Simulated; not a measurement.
Computed properties of ThB2Ir3

```xyz
6
Lattice="5.4490 0.0000 0.0000 -2.7245 4.7190 0.0000 0.0000 0.0000 3.2300" Properties=species:S:1:pos:R:3 pbc="T T T"
Th    0.0000    0.0000    0.0000
B     0.0000    3.1460    0.0000
B     2.7245    1.5730    0.0000
Ir    2.7245    0.0000    1.6150
Ir    1.3622    2.3595    1.6150
Ir   -1.3622    2.3595    1.6150
```

Atoms are numbered in the order listed.

The cell is COD entry 1510725, as deposited and not checked against the literature; nothing was relaxed.

Spin polarisation is left out, and whether a magnetic state lies lower isn't shown here.

No spin–orbit coupling, which matters for the heavy atoms here.

Methods: DFT, PBE, all-electron LAPW, scalar-relativistic; DFT, PBE, PAW with the program's default frozen-core files, scalar-relativistic.

For LAPW: a Γ-centred 7×7×10 k mesh, Fermi–Dirac smearing of 0.05 eV, basis error target 0.5 meV/atom, no spin polarisation. PAW takes a cutoff of 420 eV at this cell. The runs share mesh, smearing and spin set-up. Values come from LAPW unless marked.

* Pressure at this cell: 45.5 kbar
* Bader charges (from the PAW run): Th1 +1.76, B2 -0.02, Ir4 -0.57 e
* Stress xx, yy, zz (compression positive): 5.38, 5.38, 2.90 GPa
* Löwdin charges (with 0.32 e of the cell spilling out of the atomic basis, so their sizes and signs hang on that basis): Th1 -0.04, B2 -0.76, Ir4 0.62 e
* Volume per atom: 13.84 Å³

(1) Predict this quantity. Density of states at the Fermi level (0.2 eV bin).

(2) Give the computed value. Band gap.

Answers

(1) 2.38 states/eV per cell.

(2) none: with an odd electron count and no spin polarisation the bands can't all be full, a metal in this set-up (spin order or a larger cell could open a gap).

Run times: of two timed runs behind this (inputs of 6 atoms), the shorter took 32 s of wall time and the longer 2 min, on 2 threads (processor not recorded). The program was a development build.
